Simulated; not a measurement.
Input, command and steps of a relaxation.

```yaml
crystal:
  lattice:
    - [5.3237934941, -5.098096509, -5.12796744]
    - [-5.3237934941, -5.098096509, 5.12796744]
    - [-5.3237934941, 5.098096509, -5.12796744]
  atoms:
    - { symbol: Zr, position: [0.2579322405, 0.1175802472, 0.1097479895] }
    - { symbol: Zr, position: [0.7579322405, 0.1175802472, 0.6097479895] }
    - { symbol: Zr, position: [0.7579322405, 0.6175802472, 0.1097479895] }
    - { symbol: Zr, position: [0.2579322405, 0.6175802472, 0.6097479895] }
    - { symbol: Zr, position: [0.4921677422, 0.101815749, 0.8597479895] }
    - { symbol: Zr, position: [0.9921677422, 0.101815749, 0.3597479895] }
    - { symbol: Zr, position: [0.9921677422, 0.601815749, 0.8597479895] }
    - { symbol: Zr, position: [0.4921677422, 0.601815749, 0.3597479895], spin: 0.167 }
    - { symbol: Zr, position: [0.7421677422, 0.8824197528, 0.8903519933] }
    - { symbol: Zr, position: [0.2421677422, 0.8824197528, 0.3903519933] }
    - { symbol: Zr, position: [0.2421677422, 0.3824197528, 0.8903519933] }
    - { symbol: Zr, position: [0.7421677422, 0.3824197528, 0.3903519933] }
    - { symbol: Zr, position: [0.5079322405, 0.898184251, 0.1403519933] }
    - { symbol: Zr, position: [0.0079322405, 0.898184251, 0.6403519933] }
    - { symbol: Zr, position: [0.0079322405, 0.398184251, 0.1403519933] }
    - { symbol: Zr, position: [0.5079322405, 0.398184251, 0.6403519933] }
    - { symbol: O, position: [0.5165552414, 0.1543020733, 0.1362523778] }
    - { symbol: O, position: [0.0165552414, 0.1543020733, 0.6362523778] }
    - { symbol: O, position: [0.0165552414, 0.6543020733, 0.1362523778] }
    - { symbol: O, position: [0.5165552414, 0.6543020733, 0.6362523778], spin: 0.167 }
    - { symbol: O, position: [0.230218933, 0.8502899009, 0.0154644492] }
    - { symbol: O, position: [0.730218933, 0.8502899009, 0.5154644492], spin: 0.167 }
    - { symbol: O, position: [0.730218933, 0.3502899009, 0.0154644492] }
    - { symbol: O, position: [0.230218933, 0.3502899009, 0.5154644492] }
    - { symbol: O, position: [0.6651745483, 0.0352455162, 0.7654644492], spin: 0.167 }
    - { symbol: O, position: [0.1651745483, 0.0352455162, 0.2654644492] }
    - { symbol: O, position: [0.1651745483, 0.5352455162, 0.7654644492] }
    - { symbol: O, position: [0.6651745483, 0.5352455162, 0.2654644492] }
    - { symbol: O, position: [0.4819503046, 0.8696971364, 0.8862523778] }
    - { symbol: O, position: [0.9819503046, 0.8696971364, 0.3862523778] }
    - { symbol: O, position: [0.9819503046, 0.3696971364, 0.8862523778] }
    - { symbol: O, position: [0.4819503046, 0.3696971364, 0.3862523778] }
    - { symbol: O, position: [0.480218933, 0.9647544838, 0.3799290321] }
    - { symbol: O, position: [0.980218933, 0.9647544838, 0.8799290321] }
    - { symbol: O, position: [0.980218933, 0.4647544838, 0.3799290321] }
    - { symbol: O, position: [0.480218933, 0.4647544838, 0.8799290321] }
    - { symbol: O, position: [0.7319503046, 0.8456979267, 0.1122531681] }
    - { symbol: O, position: [0.2319503046, 0.8456979267, 0.6122531681] }
    - { symbol: O, position: [0.2319503046, 0.3456979267, 0.1122531681] }
    - { symbol: O, position: [0.7319503046, 0.3456979267, 0.6122531681] }
    - { symbol: O, position: [0.9151745483, 0.1497100991, 0.1299290321] }
    - { symbol: O, position: [0.4151745483, 0.1497100991, 0.6299290321] }
    - { symbol: O, position: [0.4151745483, 0.6497100991, 0.1299290321] }
    - { symbol: O, position: [0.9151745483, 0.6497100991, 0.6299290321] }
    - { symbol: O, position: [0.7665552414, 0.1303028636, 0.3622531681] }
    - { symbol: O, position: [0.2665552414, 0.1303028636, 0.8622531681] }
    - { symbol: O, position: [0.2665552414, 0.6303028636, 0.3622531681], spin: 0.167 }
    - { symbol: O, position: [0.7665552414, 0.6303028636, 0.8622531681] }
    - { symbol: B, position: [0.5208333333, 0.8125, 0.5416666667], spin: 0.167 }
  host:
    lattice:
      - [5.3237934941, 0.0, 0.0]
      - [0.0, 5.098096509, 0.0]
      - [0.0, 0.0, 5.12796744]
    atoms:
      - { symbol: Zr, position: [0.0306040038, 0.7342355017, 0.7499000173] }
      - { symbol: Zr, position: [0.5306040038, 0.2657644983, 0.7499000173] }
      - { symbol: Zr, position: [0.9693959962, 0.2657644983, 0.2499000173] }
      - { symbol: Zr, position: [0.4693959962, 0.7342355017, 0.2499000173] }
      - { symbol: O, position: [0.2260007903, 0.4653950631, 0.501494454] }
      - { symbol: O, position: [0.3644645829, 0.9349556152, 0.6046065187] }
      - { symbol: O, position: [0.8644645829, 0.0650443848, 0.6046065187] }
      - { symbol: O, position: [0.7260007903, 0.5346049369, 0.501494454] }
      - { symbol: O, position: [0.1355354171, 0.9349556152, 0.1046065187] }
      - { symbol: O, position: [0.7739992097, 0.5346049369, 0.001494454] }
      - { symbol: O, position: [0.6355354171, 0.0650443848, 0.1046065187] }
      - { symbol: O, position: [0.2739992097, 0.4653950631, 0.001494454] }
basis:
  ecutwfc: 420
  xc_grid: 2
kpoints:
  mp_grid: { grid: [2, 2, 2], shift: [0.5, 0.5, 0.5] }
hamiltonian:
  xc: pbe
scf:
  occupations: { method: gaussian, width: 0.01 }
output:
  forces: true
  stress: false
  eigenvalues: true
  populations: true
  charged_corrections:
    defect_position: [0.52083333, 0.8125, 0.54166667]
    epsilon: [[24.1194, 0.0, 0.0], [0.0, 32.312, 0.0], [0.0, 0.0, 30.5093]]
  write_density: true
  write_potential: true
  elf: true
  volumetric_format: npy
magnetization:
  spin_polarized: true
relax:
  adjacent_minimum: "off"
  f_tol: 0.025
  max_steps: 45
```

```bash
dft run input.yaml --threads 4 --pin off --max-ram 10240MiB --backend cpu --events-out ev --progress --plain --runs-dir out
```

Computed with an electronic-structure code, DFT PBE, scalar-relativistic, plane waves, PAW.

The cell holds a point defect: B interstitial, neutral.

Of 11 frames 4 are shown, positions in Å and forces in eV/Å; the SCF threshold varies from step to step.

```xyz
49
Lattice="5.3238 -5.0981 -5.1280 -5.3238 -5.0981 5.1280 -5.3238 5.0981 -5.1280" Properties=species:S:1:pos:R:3:forces:R:3 pbc="T T T" step=1 free_energy_over_end_meV_per_atom=96.13
Zr    0.1629   -1.3549   -1.2825   -0.3354   -0.2750   -0.1245
Zr    0.1629   -1.3549   -6.4105    0.0672   -2.6256    0.7458
Zr    0.1629   -6.4530   -1.2825   -0.2964    0.3500   -0.2048
Zr   -5.1609   -1.3549   -1.2825   -0.5817    0.8509    0.7573
Zr   -2.4990    1.3549   -6.4105   -1.0635    0.6846    0.6054
Zr    2.8248   -3.7432   -6.4105    0.1487   -0.0158   -0.0876
Zr   -2.4990   -3.7432   -6.4105    0.0294   -0.1655   -0.0784
Zr   -2.4990   -3.7432   -1.2825    6.6497    1.3680    1.1041
Zr   -5.4867   -3.7432   -3.8465   -0.7811    0.2224   -2.3532
Zr   -5.4867   -3.7432    1.2815   -0.1604    0.4361   -0.2817
Zr   -5.4867    1.3549   -3.8465   -0.3201   -0.0248   -0.3555
Zr   -0.1629   -3.7432   -3.8465   -0.2020   -0.0846    0.4281
Zr   -2.8248   -6.4530    1.2815    0.0889    0.2707    0.0346
Zr   -8.1486   -1.3549    1.2815    0.3497   -0.1302   -0.2878
Zr   -2.8248   -1.3549    1.2815    0.0273   -0.1646   -0.2353
Zr   -2.8248   -1.3549   -3.8465    0.6618    0.3845   -0.1208
O     1.2032   -2.7255   -2.5563    0.1791   -0.0709    0.0391
O    -4.1206    2.3726   -2.5563   -0.0377    0.1828    0.2109
O    -4.1206   -2.7255    2.5716    0.1377    0.0215   -0.0035
O    -4.1206   -2.7255   -2.5563   -0.8195   -1.1817    0.4012
O    -3.3835   -5.4297    3.1004    0.0274    0.0301    0.0086
O    -3.3835   -5.4297   -2.0276   -0.5342   -2.2491   -1.5377
O     1.9403   -5.4297   -2.0276    0.3930    0.1997    0.0923
O    -3.3835   -0.3316   -2.0276   -0.0827   -0.2345   -0.0894
O    -0.7216    0.3316   -7.1555    0.9351    0.3828   -0.7862
O    -0.7216    0.3316   -2.0276   -0.0829   -0.0435    0.0881
O    -6.0454    0.3316   -2.0276   -0.0488   -0.0062    0.0213
O    -0.7216   -4.7665   -2.0276    0.4994   -0.7531   -0.4377
O    -6.7825   -2.3726   -2.5563    0.2303   -0.3245    0.0181
O    -1.4587   -7.4707   -2.5563   -0.0830   -0.0458    0.0506
O    -1.4587   -2.3726   -7.6843    0.1897    0.2608    0.1893
O    -1.4587   -2.3726   -2.5563    0.1278    0.6214   -0.6179
O    -4.6022   -5.4297    0.5364    0.1593   -0.9646    0.4030
O    -4.6022   -5.4297   -4.5915   -0.1250    0.3312    0.2690
O     0.7216   -5.4297   -4.5915    0.0463   -0.0114   -0.0899
O    -4.6022   -0.3316   -4.5915    0.0762   -0.0651    0.0495
O    -1.2032   -7.4707    0.0077    0.0768   -0.1737    0.1277
O    -6.5270   -2.3726    0.0077   -0.5292    0.4002    0.2060
O    -1.2032   -2.3726    0.0077    0.2183    0.4099    0.4004
O    -1.2032   -2.3726   -5.1203    0.0623    0.1461   -0.2279
O     3.3835   -4.7665   -4.5915    0.1992    0.2211    0.1537
O    -1.9403    0.3316   -4.5915   -0.1269   -0.2188   -0.1901
O    -1.9403   -4.7665    0.5364    0.0390   -0.3579    0.4625
O    -1.9403   -4.7665   -4.5915   -0.0691    0.0540   -0.0553
O     1.4587   -2.7255   -5.1203   -0.0739    0.1393   -0.1641
O    -3.8651    2.3726   -5.1203    0.1023   -0.1391   -0.0807
O    -3.8651   -2.7255    0.0077    0.0621    1.7757    1.3906
O    -3.8651   -2.7255   -5.1203   -0.0480   -0.0924    0.2626
B    -4.4365   -4.0360   -1.2820   -5.3825    0.6748   -0.1076
49
Lattice="5.3238 -5.0981 -5.1280 -5.3238 -5.0981 5.1280 -5.3238 5.0981 -5.1280" Properties=species:S:1:pos:R:3:forces:R:3 pbc="T T T" step=4 free_energy_over_end_meV_per_atom=18.31
Zr    0.1651   -1.3488   -1.3210    0.0056    0.2014   -0.0850
Zr    0.1832   -1.5116   -6.3583    0.5533    0.0820    0.1648
Zr    0.1830   -6.4543   -1.3248    0.0117   -0.2117   -0.0670
Zr   -5.2010   -1.2998   -1.1875    0.2024   -0.4434    0.3575
Zr   -2.4867    1.4038   -6.3758   -0.0698    0.4880    0.2358
Zr    2.8370   -3.7565   -6.4834    0.2493    0.0896   -0.3411
Zr   -2.5153   -3.7548   -6.4140    0.0541   -0.1599    0.0398
Zr   -2.4238   -3.7515   -1.1673   -0.7767   -0.2563    0.0871
Zr   -5.5197   -3.7187   -4.0099    0.0677    0.2081   -0.4634
Zr   -5.4279   -3.7235    1.1623    0.4268    0.0982   -0.6246
Zr   -5.4787    1.3428   -3.8392    0.2087   -0.0139    0.0700
Zr   -0.1800   -3.7310   -3.8252   -0.0292   -0.1144   -0.0961
Zr   -2.8365   -6.4891    1.2938   -0.2232   -0.1506    0.0505
Zr   -8.1632   -1.3430    1.2683    0.0333    0.1756    0.1928
Zr   -2.7533   -1.2724    1.3411   -0.0928   -0.1654   -0.0183
Zr   -2.8092   -1.3350   -3.8427    0.1849    0.5738   -0.1859
O     1.2265   -2.7635   -2.5388   -0.0367   -0.0026   -0.0667
O    -4.1033    2.3232   -2.5571    0.0326   -0.1669   -0.0284
O    -4.0864   -2.7197    2.5681    0.0398   -0.0609    0.1884
O    -4.2434   -2.8887   -2.4342    0.1308   -0.8216    0.3554
O    -3.3598   -5.4591    3.1113    0.0236   -0.0199    0.0047
O    -3.4166   -5.4977   -2.0564    0.6854    0.0312    0.2853
O     2.0106   -5.4054   -1.9678    0.0094   -0.0966   -0.1127
O    -3.4086   -0.3691   -2.0439    0.0685   -0.1760   -0.2757
O    -0.5525    0.3321   -7.2280    0.4042    0.3566   -0.0599
O    -0.7150    0.3369   -2.0753   -0.0910   -0.1903    0.2512
O    -6.0503    0.3568   -2.0053   -0.0712    0.0898   -0.0959
O    -0.7196   -4.8196   -2.0764   -0.2335    0.3087    0.3524
O    -6.7655   -2.3994   -2.5791   -0.1548   -0.0907   -0.1691
O    -1.4421   -7.4946   -2.6054    0.0930   -0.0346    0.1103
O    -1.4218   -2.3620   -7.6392    0.0923    0.2108   -0.1167
O    -1.4590   -2.3500   -2.5414   -0.2254   -0.2529    0.1725
O    -4.6605   -5.6381    0.6758    0.1752    0.1928    0.2283
O    -4.5937   -5.3930   -4.6599   -0.0770    0.0091   -0.0675
O     0.7423   -5.3690   -4.5459   -0.1787    0.1896    0.1152
O    -4.6034   -0.3435   -4.5989   -0.0269    0.0313    0.0507
O    -1.2244   -7.4369   -0.0598   -0.0150    0.1195   -0.0640
O    -6.6229   -2.2677    0.0493   -0.2036    0.2516    0.2353
O    -1.1566   -2.3247    0.0595    0.0418   -0.3136   -0.1248
O    -1.2386   -2.4024   -5.1151   -0.0468    0.0620    0.1140
O     3.3928   -4.7060   -4.6352    0.1205   -0.1568    0.1533
O    -1.9246    0.3091   -4.6313    0.0522   -0.0632   -0.0238
O    -1.9312   -4.7752    0.6132   -0.1501    0.3380   -0.3732
O    -1.9426   -4.7581   -4.6019   -0.0081    0.1105    0.0034
O     1.4671   -2.7851   -5.1394   -0.1273    0.0166   -0.1135
O    -3.8822    2.3604   -5.1211    0.0078   -0.1251   -0.0027
O    -3.7615   -2.4823    0.0952    0.3504   -0.3276   -0.0547
O    -3.8719   -2.7151   -5.0984   -0.1095   -0.0175    0.2545
B    -4.8138   -3.9354   -1.4456   -1.3783    0.1974   -0.4426
49
Lattice="5.3238 -5.0981 -5.1280 -5.3238 -5.0981 5.1280 -5.3238 5.0981 -5.1280" Properties=species:S:1:pos:R:3:forces:R:3 pbc="T T T" step=8 free_energy_over_end_meV_per_atom=0.16
Zr    0.1600   -1.3415   -1.3142   -0.0232   -0.0214    0.0216
Zr    0.2527   -1.4182   -6.3193    0.1179    0.0126    0.0678
Zr    0.2183   -6.4487   -1.3433   -0.0118    0.0943   -0.0075
Zr   -5.1773   -1.3493   -1.1920   -0.0024   -0.0136    0.0504
Zr   -2.4734    1.4755   -6.3791   -0.0461    0.0044   -0.0351
Zr    2.8547   -3.7478   -6.5284    0.0281   -0.0064    0.0481
Zr   -2.4753   -3.7554   -6.3992   -0.0207   -0.0397   -0.0184
Zr   -2.4463   -3.7934   -1.1977    0.0219   -0.0121    0.0235
Zr   -5.5273   -3.7023   -4.0727   -0.0267   -0.0610   -0.1307
Zr   -5.4216   -3.6917    1.1032    0.0472    0.0274    0.0841
Zr   -5.4578    1.3499   -3.8288   -0.0753    0.0285   -0.0677
Zr   -0.1826   -3.7326   -3.8278    0.0263    0.0122    0.0466
Zr   -2.8316   -6.4775    1.2869   -0.0035    0.0432   -0.0325
Zr   -8.1628   -1.3168    1.2966   -0.0775    0.0165   -0.0608
Zr   -2.7385   -1.3076    1.3476    0.0016    0.0062   -0.0197
Zr   -2.7557   -1.2563   -3.8918    0.0335   -0.0131    0.0119
O     1.2081   -2.7250   -2.5492    0.0194   -0.0180    0.0028
O    -4.0623    2.3273   -2.5600   -0.0048    0.0217    0.0255
O    -4.0461   -2.7451    2.5823   -0.0136   -0.0153    0.0082
O    -4.3060   -3.1265   -2.3255   -0.0031    0.0340    0.0257
O    -3.3275   -5.4711    3.1619    0.0243    0.0379    0.0060
O    -3.2598   -5.5703   -1.9168    0.0055   -0.0267    0.0156
O     2.0107   -5.3946   -1.9877   -0.0285   -0.0195    0.0075
O    -3.4101   -0.4166   -2.0800   -0.0198   -0.0223    0.0053
O    -0.6616    0.2583   -7.3775   -0.0419    0.1161   -0.0410
O    -0.7433    0.3037   -2.0937   -0.0080    0.0091   -0.0105
O    -6.0307    0.3465   -1.9693   -0.0010   -0.0333    0.0484
O    -0.6841   -4.7464   -1.9811    0.0387   -0.0490    0.0053
O    -6.7485   -2.3833   -2.6445    0.0277   -0.0112    0.0035
O    -1.3809   -7.4945   -2.6363    0.0707   -0.0346    0.0245
O    -1.3887   -2.3603   -7.6542   -0.0076   -0.0208    0.0173
O    -1.5418   -2.3991   -2.5429   -0.0138    0.0201   -0.0499
O    -4.6131   -5.5792    0.7350   -0.0242    0.0270    0.0132
O    -4.5850   -5.3987   -4.6575   -0.0069    0.0359    0.0390
O     0.7140   -5.4244   -4.5139   -0.0025   -0.0198   -0.0377
O    -4.5925   -0.3454   -4.5844    0.0159   -0.0157   -0.0097
O    -1.2396   -7.4264   -0.1130    0.0148   -0.0233   -0.0019
O    -6.6842   -2.1237    0.0497    0.0099    0.0388   -0.0166
O    -1.1527   -2.3788    0.0244    0.0091    0.0024    0.0040
O    -1.2048   -2.3328   -5.1001   -0.0124    0.0022   -0.0130
O     3.4069   -4.7561   -4.6908   -0.0180    0.0040   -0.0284
O    -1.9034    0.3800   -4.6528    0.0044   -0.0034    0.0438
O    -1.9441   -4.7455    0.6122    0.0112   -0.0319    0.0629
O    -1.9725   -4.6715   -4.5098   -0.0131    0.0108   -0.0321
O     1.4634   -2.7993   -5.1341   -0.0218    0.0306    0.0123
O    -3.8871    2.3579   -5.1056    0.0257   -0.0055   -0.0162
O    -3.7586   -2.5946    0.0691   -0.0096   -0.0068    0.0428
O    -3.8676   -2.6968   -5.0584    0.0011   -0.0098   -0.0175
B    -5.2019   -3.9405   -1.4473   -0.0167   -0.1018   -0.1204
49
Lattice="5.3238 -5.0981 -5.1280 -5.3238 -5.0981 5.1280 -5.3238 5.0981 -5.1280" Properties=species:S:1:pos:R:3:forces:R:3 pbc="T T T" step=11 free_energy_over_end_meV_per_atom=0.00
Zr    0.1605   -1.3437   -1.3158   -0.0138    0.0055    0.0018
Zr    0.2603   -1.4013   -6.3064    0.0054    0.0058    0.0032
Zr    0.2195   -6.4420   -1.3420    0.0012    0.0031    0.0002
Zr   -5.1762   -1.3535   -1.1918    0.0069    0.0086   -0.0056
Zr   -2.4732    1.4750   -6.3820   -0.0090   -0.0080   -0.0001
Zr    2.8513   -3.7466   -6.5292    0.0111   -0.0006    0.0022
Zr   -2.4741   -3.7556   -6.3989   -0.0020    0.0036   -0.0075
Zr   -2.4430   -3.7932   -1.1970   -0.0042   -0.0017   -0.0017
Zr   -5.5312   -3.7049   -4.0862   -0.0053   -0.0024   -0.0140
Zr   -5.4227   -3.6889    1.1116    0.0015   -0.0055    0.0225
Zr   -5.4601    1.3541   -3.8261   -0.0031    0.0050   -0.0060
Zr   -0.1802   -3.7311   -3.8297   -0.0004    0.0012    0.0047
Zr   -2.8284   -6.4739    1.2902    0.0128   -0.0023   -0.0049
Zr   -8.1657   -1.3173    1.2922   -0.0120    0.0044    0.0048
Zr   -2.7394   -1.3095    1.3469    0.0118   -0.0016    0.0077
Zr   -2.7548   -1.2578   -3.8927   -0.0027    0.0069   -0.0033
O     1.2127   -2.7283   -2.5478    0.0013    0.0022   -0.0011
O    -4.0641    2.3343   -2.5569    0.0026   -0.0033   -0.0005
O    -4.0489   -2.7456    2.5845    0.0027    0.0059    0.0032
O    -4.3070   -3.1330   -2.3267   -0.0019    0.0032   -0.0019
O    -3.3254   -5.4708    3.1663    0.0005   -0.0045    0.0015
O    -3.2497   -5.5729   -1.9114    0.0012    0.0020    0.0061
O     2.0097   -5.3963   -1.9876   -0.0094   -0.0084    0.0001
O    -3.4107   -0.4223   -2.0786    0.0030    0.0015   -0.0019
O    -0.6750    0.2602   -7.3987    0.0003    0.0090   -0.0029
O    -0.7423    0.3056   -2.0904   -0.0024   -0.0068    0.0073
O    -6.0287    0.3428   -1.9620    0.0035   -0.0034    0.0063
O    -0.6796   -4.7437   -1.9803    0.0033   -0.0039   -0.0002
O    -6.7441   -2.3812   -2.6465    0.0023   -0.0036    0.0005
O    -1.3760   -7.4973   -2.6387   -0.0027    0.0053   -0.0003
O    -1.3929   -2.3655   -7.6555   -0.0040   -0.0081    0.0014
O    -1.5398   -2.3994   -2.5456    0.0008    0.0042   -0.0056
O    -4.6133   -5.5757    0.7505    0.0003   -0.0024   -0.0043
O    -4.5859   -5.4008   -4.6560    0.0000    0.0037    0.0019
O     0.7145   -5.4258   -4.5172   -0.0045   -0.0062   -0.0040
O    -4.5923   -0.3448   -4.5836    0.0032    0.0004    0.0010
O    -1.2420   -7.4269   -0.1176    0.0000    0.0022   -0.0003
O    -6.6845   -2.1219    0.0461   -0.0005    0.0019   -0.0076
O    -1.1530   -2.3777    0.0228   -0.0033   -0.0034    0.0022
O    -1.2043   -2.3293   -5.1005   -0.0034   -0.0042    0.0025
O     3.4007   -4.7578   -4.7005    0.0011   -0.0023   -0.0004
O    -1.9056    0.3832   -4.6459   -0.0021   -0.0007    0.0027
O    -1.9399   -4.7457    0.6178   -0.0039    0.0022    0.0019
O    -1.9738   -4.6693   -4.5080    0.0014   -0.0008   -0.0007
O     1.4631   -2.7919   -5.1299   -0.0069    0.0045   -0.0004
O    -3.8876    2.3571   -5.1067    0.0093   -0.0010   -0.0023
O    -3.7603   -2.6039    0.0738   -0.0056   -0.0004   -0.0040
O    -3.8683   -2.6972   -5.0610    0.0031   -0.0033   -0.0001
B    -5.2081   -3.9549   -1.4634    0.0122   -0.0036   -0.0041
```

It took 14 min on 4 threads of Arm Neoverse V2 (shared host), peak memory 3.1 GiB.